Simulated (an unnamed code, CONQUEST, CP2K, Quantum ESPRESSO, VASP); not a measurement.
## One calculation of AlNi, 5 ways

```
Ni Al
1.0
     2.88100    0.00000    0.00000
     0.00000    2.88100    0.00000
     0.00000    0.00000    2.88100
Ni Al
1 1
Direct
  0.50000 0.50000 0.50000
  0.00000 0.00000 0.00000
```

Alike in all runs: task single point; functional PBE; k mesh 9 × 9 × 9; occupations fermi-dirac, width 0.05 eV; collinear spin, ferromagnetic start; no spin-orbit coupling. Pressure is positive in compression and, in plane waves, holds the error of the finite cutoff.

| program and potentials | plane-wave cutoff (eV) | notes | pressure (GPa) | net moment per atom (μB) |
| --- | --- | --- | --- | --- |
| CONQUEST, PseudoDojo NC PBE, DZP, grid cutoff 150 Ha | - | atomic basis; 10.5 valence electrons an atom on average | 5.41 | 0.00 |
| VASP, PBE PAW files Al, Ni, 520 eV | 520 | 6.5 valence electrons an atom on average | 1.93 | 0.00 |
| CP2K, POTENTIAL_UZH Ni GTH-PBE-q18, Al GTH-PBE-q3; TZVP-MOLOPT-PBE-GTH basis | - | atomic basis; 10.5 valence electrons an atom on average | 2.04 | 0.00 |
| unnamed code, all-electron LAPW, scalar-relativistic | - | - | 1.91 | 0.00 |
| Quantum ESPRESSO, SSSP 1.3 efficiency PBE | 748 | 10.5 valence electrons an atom on average | 2.08 | 0.00 |

The pressure spans 1.91 (unnamed code, all-electron LAPW, scalar-relativistic) to 5.41 GPa (CONQUEST, PseudoDojo NC PBE, DZP, grid cutoff 150 Ha), with all-electron results at 1.91. All agree on the net moment per atom. The state is the one that the start led to, which needn't be the lowest. Rows in atomic bases carry the error of their basis and grid, which can be large.

The functional is the same throughout but for its coding, so the spread measures potentials, basis and numerics; runs on potential files found faulty are left out.

Four of the five runs place B2 AlNi under a slight compression of 1.91 to 2.08 GPa, so the PBE equilibrium cell should be somewhat larger than the one used. The VASP run, with Ni 3s and 3p in the core, stays close to the all-electron value, which suggests that semicore relaxation matters little for the pressure at this volume. CONQUEST stands apart at 5.41 GPa. Since CP2K, also in atomic orbitals, follows the other codes, local orbitals as such are not to blame; the smaller double-zeta set is a probable cause, though the table cannot separate it from the potential or the grid.

The moment vanishes in every run despite the ferromagnetic start, in line with the known absence of ferromagnetism in the ordered compound. Each Ni has only Al as nearest neighbours, and hybridisation of Ni d with Al sp states leaves the d band nearly full and the density of states at the Fermi level too low for a Stoner instability. One volume alone fixes neither the lattice constant nor the bulk modulus.

The runs:

- CONQUEST: on 1 thread of an Intel Xeon 6975P-C (Granite Rapids), started by `OMP_NUM_THREADS=1 Conquest`.
- VASP: on 1 core of an Intel Xeon Platinum 8488C (Sapphire Rapids), started by `mpirun -np 1 vasp_std > vasp.out`.
- CP2K: on 1 thread of an Intel Xeon Platinum 8488C (Sapphire Rapids), started by `OMP_NUM_THREADS=1 cp2k.psmp -i alni_scf.inp -o alni_scf.out`.
- unnamed code: 9.2 s of wall time on 2 threads of an Arm Neoverse V1, started by `dft run input.yaml --threads 2 --pin off --max-ram 6144MiB --backend cpu --events-out ev --progress --plain --runs-dir out`.
- Quantum ESPRESSO: on 1 thread of an Arm Neoverse V2.

Each run was timed once on a host shared with other jobs, which can slow it. A run may also have computed things that aren't shown. The unnamed code was a development build. The version of Quantum ESPRESSO was 7.5.
